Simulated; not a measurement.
**²⁵Mg NMR of the central transition in Mg3P2O8**

Cell: a computed structure from the Materials Project (it need not be an observed phase).

```cif
data_Mg3P2O8
_symmetry_space_group_name_H-M 'P2_1/c'
_symmetry_Int_Tables_number 14
_cell_length_a 5.0798
_cell_length_b 8.1909
_cell_length_c 8.8338
_cell_angle_alpha 90.000
_cell_angle_beta 120.998
_cell_angle_gamma 90.000
loop_
_atom_site_label
_atom_site_type_symbol
_atom_site_symmetry_multiplicity
_atom_site_Wyckoff_symbol
_atom_site_fract_x
_atom_site_fract_y
_atom_site_fract_z
Mg1 Mg 4 e 0.4880 0.8566 0.3912
Mg5 Mg 2 b 0.5000 0.5000 0.5000
P P 4 e 0.8368 0.8048 0.8007
O11 O 4 e 0.6929 0.5753 0.1448
O15 O 4 e 0.6827 0.8646 0.2388
O19 O 4 e 0.1828 0.6991 0.3764
O21 O 4 e 0.7604 0.8552 0.9410
```

One atom of each set is listed.

Method: Kohn–Sham DFT, r2SCAN, plane waves and PAW, scalar-relativistic, 500 eV cutoff, Γ-centred 5×3×3 k-points, Fermi–Dirac smearing 0.02 eV.

²⁵Mg has I = 5/2 and Q = 199.4 mb (Pyykkö 2018); at 35.2 T its Larmor frequency is ν₀ = 91.8 MHz. Only the quadrupole interaction is simulated: positions count from each site's isotropic chemical shift, and J coupling is left out, as are shift anisotropy and dipolar coupling, which fast spinning averages.

Problem. Give C_Q, η, the quadrupolar product P_Q = |C_Q|(1 + η²/3)^½, the second-order isotropic shift and the breadth of the pattern (fast magic-angle spinning) for each Mg site.

Solution. 

```tsv
site	first shell	C_Q (MHz)	η	P_Q (MHz)	δ_QIS (ppm)	breadth (kHz)
Mg1	5 O at 1.96–2.12 Å	7.26	0.25	7.33	-38.2	7.99
Mg5	6 O at 2.03–2.15 Å	-5.21	0.55	5.47	-21.3	4.53
```

δ_QIS = −(ν_Q²/30ν₀²)[I(I+1) − 3/4](1 + η²/3) × 10⁶ ppm with ν_Q = 3|C_Q|/[2I(2I−1)]; it falls as 1/B₀² in ppm, and the breadth as 1/B₀ in kHz.

Run time: a run of the calculation behind this (26 atoms in its input) needed 50 s of wall time on one thread of Intel Xeon 6975P-C (Granite Rapids). The command was `dft run input.yaml --threads 1 --pin off --max-ram 2560MiB --backend cpu --events-out ev --progress --plain --runs-dir out`. The host was shared, and the program was a development build.
